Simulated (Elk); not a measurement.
# Bands of CeAg

```yaml
crystal:
  lattice:
    - [3.78000, 0.00000, 0.00000]
    - [0.00000, 3.78000, 0.00000]
    - [0.00000, 0.00000, 3.78000]
  atoms:
    - { symbol: Ce, position: [0.50000, 0.50000, 0.50000] }
    - { symbol: Ag, position: [0.00000, 0.00000, 0.00000] }
```

Atom numbers follow the list: Ce1, Ag2.

The conventional cell has a = 3.780 Å, b = 3.780 Å, c = 3.780 Å, α = 90.00°, β = 90.00°, γ = 90.00°. Ce (atom 1) has 8 Ag at 3.27 Å as nearest neighbours. Ag (atom 2) has 8 Ce at 3.27 Å as nearest neighbours.

The geometry is COD entry 1509183, unchecked; take it as a test cell.

Where the f shell is localised, expect the real compound to differ from this run without U.

Runs of this kind can end on a higher state of the open shell or of the magnetic order, so this needn't be the ground state of the method.

Spin–orbit coupling is left out, though it moves levels of the heavy atoms by tenths of an eV or more.

Level of theory: Elk 11.2.3 with local patches, DFT, PBE, all-electron APW+lo, Dirac cores, scalar-relativistic bands.

Numerical set-up: a Γ-centred 8×8×8 k mesh, Fermi–Dirac smearing of 0.0272 eV, R·Kmax = 8 on the mean sphere radius, lmax = 10, spin-polarised from start moments Ce1 up, ending with a cell moment of 1.10 μB; no run of a second program bears this one out, and levels, gaps and moments can depend on Elk's basis and start.

Points in fractions of the reciprocal vectors of this cell: Γ (0, 0, 0), X (0, 0.5, 0), M (0.5, 0.5, 0), R (0.5, 0.5, 0.5). The path joins them by straight lines in the order Γ–X–M–Γ–R–X–R–M; legs that retrace an earlier one aren't tabulated. Energies are in eV from the Fermi level.

(1) List the spin-up levels at M between -8 and 6 eV.

(2) List the spin-up levels at X between -8 and 6 eV.

(3) List the spin-down levels at Γ between -8 and 6 eV.

(4) What is the band gap?

Answers

(1) -5.12, -5.12, -4.84 (×2), -4.18, -2.53, -0.13, -0.12, 0.09, 0.12 (×2), 0.31, 0.36, 0.73, 1.71 (×2), 3.11 (×2), 5.56.

(2) -4.95, -4.59 (×2), -4.58, -4.51, -2.37, -1.90, -0.21, 0.11, 0.14, 0.22, 0.23, 0.29, 0.33 (×2), 1.32 (×2), 4.16, 5.82.

(3) -5.20, -5.16 (×2), -4.55 (×3), 0.46 (×2), 0.63, 0.64 (×2), 0.73 (×2), 0.73, 0.80, 4.62 (×3).

(4) none: bands cross the Fermi level, a metal.

Time and hardware: the Elk run behind this (2 atoms in its input) took 4.5 min on one thread (processor not recorded).
